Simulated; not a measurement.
## TiCo2: a faulty run and its cure

Intended: TiCo2, PBE, plane waves and PAW. The input:

```yaml
crystal:
  lattice:
    - [0.0, 1.773801304, 1.773801304]
    - [1.773801304, 0.0, 1.773801304]
    - [1.773801304, 1.773801304, 0.0]
  atoms:
    - { symbol: Ti, position: [0.5, 0.5, 0.5], spin: -0.35 }
    - { symbol: Ti, position: [0.75, 0.75, 0.75], spin: -0.35 }
    - { symbol: Co, position: [0.125, 0.125, 0.125], spin: 0.88 }
    - { symbol: Co, position: [0.625, 0.125, 0.125], spin: 0.88 }
    - { symbol: Co, position: [0.125, 0.125, 0.625], spin: 0.88 }
    - { symbol: Co, position: [0.125, 0.625, 0.125], spin: 0.88 }
basis:
  ecutwfc: 420
kpoints:
  mp_grid: { grid: [10, 10, 10] }
hamiltonian:
  xc: pbe
scf:
  occupations: { method: gaussian, width: 0.1 }
  max_iter: 82
output:
  forces: true
  stress: true
  eigenvalues: true
  populations: true
magnetization:
  spin_polarized: true
```

Command:

```bash
dft run input.yaml --threads 1 --pin off --max-ram 2560MiB --backend cpu --events-out ev --progress --plain --runs-dir out
```

Output, shortened (HF is the Harris–Foulkes energy, dr2 the density residual in eV):

```text
Pseudopotential: Ti, paw, valence charge 12, recommended cutoff 420 eV (normal)
Pseudopotential: Co, paw, valence charge 17, recommended cutoff 420 eV (normal)
Crystal: 6 atoms, lattice volume = 11.162 Å³
Basis set: ecut = 420 eV, 229 PW (Γ), exchange–correlation on 36×36×36 points (8 copies of the dense FFT grid, shifted against one another)
Bands: 58, of which v1, the nominal top of the filled ones, is band 46 counted from 1 (45 counted from 0)
Symmetry: 48 space group operations
Space group: Fd-3m (ITA 227), of the structure as read, at distance tolerance 2.2e-5 Å
k-points: 47 of 1000
Initial density: superposition of atomic densities
Starting moments: Σ|m| = 4.22 μB on 6 of 6 sites
SCF iter   1: HF=-23226.850942 eV  Δρ=1.12e0 (↑8.08e-1 ↓1.12e0) dr2=9.69e1  dr2_m=6.10e0  M=0.100 μB ∫|m|=0.125 μB
spin=Collinear: Kerker preconditioning applied to the charge; magnetization (m = ρ↑ − ρ↓) channel mixes plain (no charge-response kernel on spin).
SCF iter   2: HF=-23809.469983 eV  Δρ=7.15e-1 (↑5.09e-1 ↓7.15e-1) dr2=3.77e1  dr2_m=3.14e0  M=0.062 μB ∫|m|=0.081 μB
SCF iter   3: HF=-24738.729052 eV  Δρ=2.26e-1 (↑1.68e-1 ↓2.26e-1) dr2=4.01e0  dr2_m=1.97e-1  M=0.016 μB ∫|m|=0.024 μB
SCF iter   4: HF=-24906.717315 eV  Δρ=1.03e-1 (↑1.03e-1 ↓9.87e-2) dr2=2.70e0  dr2_m=8.86e-4  M=-0.001 μB ∫|m|=0.002 μB
   ...
SCF iter  10: HF=-24907.201480 eV  Δρ=3.47e-5 (↑3.47e-5 ↓3.24e-5) dr2=3.05e-7  dr2_m=5.97e-10  M=0.000 μB ∫|m|=0.000 μB
SCF iter  11: HF=-24907.201481 eV  Δρ=6.44e-6 (↑6.44e-6 ↓6.05e-6) dr2=1.21e-8  dr2_m=6.86e-12  M=-0.000 μB ∫|m|=0.000 μB
SCF iter  12: F=-24907.201481 eV  HF=-24907.201481 eV  Δρ=9.85e-7 (↑9.44e-7 ↓9.85e-7) dr2=2.74e-10  dr2_m=6.09e-13  M=-0.000 μB ∫|m|=0.000 μB
Error: refused after 12 iterations: one_centre_occupation = 2.47e0 (threshold 2.00e0); read on the Co atom at site 4 (counted from 0), in its partial waves of l = 1. The loop had accepted its state. The figure is how many electrons the atom's PAW partial-wave expansion lays in one spin orbital inside its sphere …
```

**Question.** Which fault does the input hold?
A. No spin polarisation on a magnet
B. A cutoff meant in rydberg typed as eV
C. Spin-orbit coupling without non-collinear spin
D. Lattice vectors converted from bohr twice
E. An unconverged density accepted at the iteration limit

**Answer.** D. Every length is 0.529 of its true value, so the cell is crushed to 15 % of its volume. The cure is the vectors in angstrom.

Fix (which also takes the iteration limit of the reference run):

```diff
 crystal:
   lattice:
-    - [0.0, 1.773801304, 1.773801304]
-    - [1.773801304, 0.0, 1.773801304]
-    - [1.773801304, 1.773801304, 0.0]
+    - [0.0, 3.352, 3.352]
+    - [3.352, 0.0, 3.352]
+    - [3.352, 3.352, 0.0]
   atoms:
-    - { symbol: Ti, position: [0.5, 0.5, 0.5], spin: -0.35 }
-    - { symbol: Ti, position: [0.75, 0.75, 0.75], spin: -0.35 }
-    - { symbol: Co, position: [0.125, 0.125, 0.125], spin: 0.88 }
-    - { symbol: Co, position: [0.625, 0.125, 0.125], spin: 0.88 }
-    - { symbol: Co, position: [0.125, 0.125, 0.625], spin: 0.88 }
-    - { symbol: Co, position: [0.125, 0.625, 0.125], spin: 0.88 }
+    - { symbol: Ti, position: [0.5, 0.5, 0.5], spin: -0.36 }
+    - { symbol: Ti, position: [0.75, 0.75, 0.75], spin: -0.36 }
+    - { symbol: Co, position: [0.125, 0.125, 0.125], spin: 0.9 }
+    - { symbol: Co, position: [0.625, 0.125, 0.125], spin: 0.9 }
+    - { symbol: Co, position: [0.125, 0.125, 0.625], spin: 0.9 }
+    - { symbol: Co, position: [0.125, 0.625, 0.125], spin: 0.9 }
 scf:
-  max_iter: 82
```

With the mended input the run converges and gives a pressure of -3.54 GPa, site moments (μB) Ti -0.32 (×2), Co +0.80 (×4).

Time of the mended run: 53 s on 1 thread of Arm Neoverse V1 (shared host), peak memory 0.6 GiB.